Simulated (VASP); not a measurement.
Runs of VASP 6.6.1 on SiB6. It takes space group Pm-3m (No. 221, cubic). Conventional cell: a = 4.130 Å, b = 4.130 Å, c = 4.130 Å, α = 90.00°, β = 90.00°, γ = 90.00°. Si (site symmetry m-3m) has 24 B at 3.05 Å as nearest neighbours. B (site symmetry 4mm) has 5 B at 1.69 to 1.73 Å as nearest neighbours. 

```csv
task,level,potentials or basis,cutoff (eV),smearing,gap on the mesh (eV),pressure (GPa),largest force (eV/Å)
atomic charges,r2SCAN,"VASP PAW PBE potentials, release 64 (Si, B)",520,gaussian 0.01 eV,(a),3.8,2.70
band structure,PBEsol+D3(BJ),"VASP PAW PBE potentials, release 64 (Si, B)",500,gaussian 0.05 eV,0.49,-0.7,2.68
single point,PBE,"VASP PAW PBE potentials, release 64 (Si, B)",520,fermi-dirac 0.05 eV,0.50,4.1,2.71
single point,PBE,"VASP PAW PBE potentials, release 54 (Si, B)",520,gaussian 0.02 eV,0.50,4.1,2.71
single point,PBEsol,"VASP PAW PBE potentials, release 64 (Si, B)",520,gaussian 0.05 eV,0.49,(b),2.69
```

Alike in all rows: no spin polarisation; cell as given; k mesh 7 × 7 × 7.

Estimate the missing entries.

(a) 0.55; (b) 2.0.

Caveats: an odd mesh through Γ misses points on the zone boundary, where band edges often lie (some runs); the PAW data sets were made with another functional, which shifts forces and pressure a little (some runs); forces of over 1 eV/Å show positions far from the minimum, so gaps and moduli don't describe the material at rest (some runs).

Not every run made on this cell is shown here.

Run times: 5 timed runs behind this (inputs of 7 atoms) needed 14 to 72 s of wall time each (median 20 s), on one MPI rank of Intel Xeon 6975P-C (Granite Rapids) or Intel Xeon Platinum 8488C (Sapphire Rapids). For example: PBE single point (2 runs), 14 s each; PBEsol single point, 20 s; PBEsol+D3(BJ) band structure, 72 s. The times give a sense of scale, and aren't a controlled comparison. The hosts were shared, so the times are rough.
